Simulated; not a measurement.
CsH (started from an entry of an open crystallographic database) with hydrogen sites as listed, relaxed with r2SCAN: 5 runs in a PAW code, each a calculation of independent-particle optics. It is cubic, Fm-3m (No. 225); a = 6.378 Å in the conventional setting, 32.44 Å³ an atom. Cs has 6 H at 3.19 Å; H has 6 Cs at 3.19 Å. No spin polarisation and no zero-point or thermal motion.

```
Cs H
1.0
     0.00000    3.18920    3.18920
     3.18920    0.00000    3.18920
     3.18920    3.18920    0.00000
Cs H
1 1
Direct
  0.00000 0.00000 0.00000
  0.50000 0.50000 0.50000
```

On meshes this coarse, single peaks can be features of the mesh. No local fields, no excitons; the zone sum runs over the cells of the mesh, and ε∞ includes the bands left out of the spectrum. Up to four peaks are listed, those above 15 % of the tallest and inside the complete range; the four can differ from row to row. Rows marked drawn have settings drawn at random (some not listed).

| functional | k mesh | broadening (eV) | scissors (eV) | range (eV) | settings | direct gap on the mesh before scissors (eV) | ε∞ xx | ε∞ yy | ε∞ zz | complete up to (eV) | tallest peaks of mean ε₂ (eV) |
| --- | --- | --- | --- | --- | --- | --- | --- | --- | --- | --- | --- |
| PBE | 6×6×6 | 0.1 | 0.00 | 0–15 | chosen | 2.33 | 3.23 | 3.23 | 3.23 | 15.0 | 4.95 6.15 11.60 12.70 |
| r2SCAN | 6×6×6 | 0.1 | 0.00 | 0–15 | chosen | 2.68 | 2.97 | 2.97 | 2.97 | 15.0 | 5.35 6.65 12.20 13.35 |
| PBE | 6×6×6 | 0.1 | 0.93 (to HSE06) | 0–15 | chosen | 2.33 | 2.95 | 2.95 | 2.95 | 15.0 | 5.90 7.10 12.50 13.65 |
| PBEsol | 4×4×4 | 0.05 | 0.00 | 0.5–20 | drawn | 2.15 | 3.38 | 3.38 | 3.38 | 20.0 | 4.85 6.05 11.45 12.60 |

Task: Estimate from these rows what the further settings give.

| functional | k mesh | broadening (eV) | scissors (eV) | range (eV) | settings |
| --- | --- | --- | --- | --- | --- |
| PBE | 6×6×6 | 0.4 | 0.30 | 0.5–10 | drawn |

Result:
```
functional  k mesh  broadening (eV)  scissors (eV)  range (eV)  settings  direct gap on the mesh before scissors (eV)  ε∞ xx  ε∞ yy  ε∞ zz  complete up to (eV)  tallest peaks of mean ε₂ (eV)
       PBE   6×6×6              0.4           0.30      0.5–10     drawn                                         2.33   3.17   3.17   3.17                 10.0                           5.90
```

The runs are scalar-relativistic, without spin-orbit coupling.

Cost: 5 timed runs behind this (inputs of 2 atoms) took 2.7 to 6 s of wall time each (median 2.8 s), on 4 threads of Arm Neoverse V2. Launch command: `dft run input.yaml --threads 4 --pin off --max-ram 3686MiB --backend cpu --events-out ev --progress --plain --runs-dir out`. The hosts were shared, so the times are rough. The program was a development build.
